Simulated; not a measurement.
# VO2 under changes of volume

One of the cells (11.418 Å³/atom); the others are scaled copies at fixed shape and fractional positions:

```
CELL_PARAMETERS angstrom
6.01500 -1.84650 0.00000
6.01500 1.84650 0.00000
-1.78036 0.00000 6.16820
ATOMIC_POSITIONS crystal
V 0.09800 0.09800 0.70000
V 0.90200 0.90200 0.30000
V 0.19500 0.19500 0.27500
V 0.80500 0.80500 0.72500
O 0.26200 0.26200 0.62700
O 0.73800 0.73800 0.37300
O 0.06600 0.06600 0.40500
O 0.93400 0.93400 0.59500
O 0.13700 0.13700 0.00900
O 0.86300 0.86300 0.99100
O 0.35800 0.35800 0.27100
O 0.64200 0.64200 0.72900
```

```yaml
Program: an electronic-structure code
Functional: PBE
Potentials_or_basis: built-in PAW polarizable
Cutoff: "420 eV (not typed: the program's choice for these potentials)"
k_mesh: 8 × 8 × 5
Occupations: fermi-dirac, width 0.05 eV
Spin: collinear spin, ferromagnetic start
Starting_moments: "[2.0, 2.0, 2.0, 2.0, 0.0, 0.0, 0.0, 0.0, 0.0, 0.0, 0.0, 0.0] μB"
```

```tsv
volume (Å³/atom)	energy over the lowest point (meV/atom)	pressure (GPa)	largest force (eV/Å)
10.733	51.16	19.4	3.888
10.961	27.66	13.7	3.614
11.190	?	?	?
11.418	2.79	4.1	3.118
11.646	0.00	0.0	2.894
11.875	2.80	-3.8	2.685
12.103	10.60	-7.1	2.489
```

What does the run at 11.190 Å³/atom give?

Energy over the lowest point 11.77 meV/atom; pressure 8.7 GPa; largest force 3.358 eV/Å.

Worked out: A Birch-Murnaghan fit of order 3 (a polynomial in V^(-2/3)) to the other rows has its minimum at 11.64 Å³/atom with B0 = V·E''(V) = 200 GPa and B' = 4.4 at fixed shape and positions, which overstates the stiffness. It gives 11.75 meV/atom at 11.190 Å³/atom, against the run's 11.77, and -dE/dV = 8.6 GPa, against 8.7.

Energies are extrapolated to zero smearing.

Caveats: forces of over 1 eV/Å show positions far from the minimum, so gaps and moduli don't describe the material at rest.

Time and hardware: 7 timed runs behind this (PBE single point; inputs of 12 atoms) took 66 to 78 s of wall time each (median 68 s), on 2 threads of AMD EPYC 7B13 (Zen 3). Launch command: `dft run input.yaml --threads 2 --pin off --max-ram 5120MiB --backend cpu --events-out ev --progress --plain --runs-dir out`. The hosts were shared, and the program was a development build.
